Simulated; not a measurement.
The calculation used DFT PBE, scalar-relativistic, plane waves, PAW. Settings: cutoff 420 eV, Γ-centred meshes spaced at most about 0.3 Å⁻¹, and about 0.25 Å⁻¹ or finer for metals (2π included), Gaussian smearing. No spin polarisation in the final relaxations.

All energies are static (0 K, no zero-point motion). Lower structures may exist.

**Question.** Which of these relaxed structures of GePd₂ is the lowest in energy?
A. Space group P-62m (No. 189), hexagonal, a = 6.751 Å, c = 3.516 Å. Around Ge on a site of symmetry -6 lie 3 Pd at 2.50 Å and 6 Pd at 2.72 Å; Ge on a site of symmetry -62m has 9 Pd at 2.52–2.65 Å; Pd on its first site has 5 Ge at 2.65–2.72 Å and 6 Pd at 2.89–2.93 Å; Pd on its second site is surrounded by 4 Ge at 2.50–2.52 Å, 6 Pd at 2.89–2.93 Å and 2 Pd at 3.13 Å.
B. Space group F-43m (No. 216), cubic, a = 6.000 Å. Ge is surrounded by 4 Pd at 2.60 Å and 6 Pd at 3.00 Å; Pd on its first site has 4 Pd at 2.60 Å and 6 Ge at 3.00 Å; Pd on its second site is surrounded by 4 Ge at 2.60 Å and 4 Pd at 2.60 Å.
C. Space group P-3m1 (No. 164), trigonal, a = 4.170 Å, c = 3.127 Å. Around Ge lie 6 Pd at 2.54 Å; Pd has 3 Ge at 2.54 Å, 6 Pd at 2.85–2.89 Å and 2 Pd at 3.13 Å.

**Answer.** A. It has the Fe2P type, space group P-62m (No. 189); the next, C, with space group P-3m1 (No. 164), lies 88 meV/atom higher. Counting Ge atoms around Pd (those within 1.25 times the shortest such distance or 1.15 times the sum of covalent radii, 1.27 where that leaves under three; a slash parts the counts of unlike sites), the lowest has Pd 4/5 and the next has Pd 3.

The P-62m cell at 15.4 Å³/atom was relaxed from a Materials Project cell. Cells relaxed within their symmetry can be saddle points. Some types were kept out of the candidates beforehand, so the set may lack a known form.

Cost: 3 of the runs behind this (PBE cell relaxation; inputs of 3 to 9 atoms) needed 67 s to 5.1 min of wall time each, on one thread of Arm Neoverse V2. Launch command: `dft run input.yaml --threads 1 --pin off --max-ram 2560MiB --backend cpu --events-out ev --progress --plain --runs-dir out`. The hosts were shared, and the program was a development build.
